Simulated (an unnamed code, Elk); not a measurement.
## ZrS: levels with and without spin–orbit coupling

```xyz
2
Lattice="0.0000 2.6235 2.6235 2.6235 0.0000 2.6235 2.6235 2.6235 0.0000" Properties=species:S:1:pos:R:3 pbc="T T T"
Zr    0.0000    0.0000    0.0000
S     2.6235    2.6235    2.6235
```

Atoms are numbered in the order listed.

Structure from Materials Project entry mp-1925 (possibly hypothetical), not relaxed further.

Methods: DFT, PBE, all-electron APW+lo, Dirac cores, scalar-relativistic bands (Elk 11.2.3 with local patches); DFT, PBE, all-electron APW+lo, Dirac cores, scalar-relativistic bands with second-variational spin-orbit coupling (Elk 11.2.3 with local patches).

The runs use a Γ-centred 10×10×10 k mesh, Fermi–Dirac smearing of 0.0544 eV, R·Kmax = 8 on the mean sphere radius, lmax = 10, no spin polarisation; Elk's stock basis has no local orbital for empty d or f shells, so empty levels can lie too high; the unnamed code's LAPW agrees with Elk's plain run of this crystal in finding no gap (where the two part, Elk's levels and gaps are left out).

Levels between -8 and 5 eV, each run counted from its own valence-band top where it has a gap, else its Fermi level. Scalar levels are listed once for both spins; with the coupling every spinor state is counted. Levels near the edges of the range can cross them.

(1) At Γ (0.000, 0.000, 0.000) the scalar-relativistic levels are -3.66 (×3), -1.42 (×3), -0.71 (×2), 1.77. What are they with spin–orbit coupling?

(2) At X (0.500, 0.000, 0.500) the scalar-relativistic levels are -6.38, -4.60 (×2), -3.51, 0.49, 2.28 (×2), 2.89, 3.22. What are they with spin–orbit coupling?

## Answers

(1) -3.75 (×2), -3.61 (×4), -1.44 (×4), -1.38 (×2), -0.71 (×4), 1.77 (×2).

(2) -6.37 (×2), -4.66 (×2), -4.53 (×2), -3.51 (×2), 0.49 (×2), 2.23 (×2), 2.31 (×2), 2.89 (×2), 3.22 (×2).

Wall time with 2 atoms in the input: unnamed code, 19 s, on one thread (processor not recorded). The unnamed code was a development build.
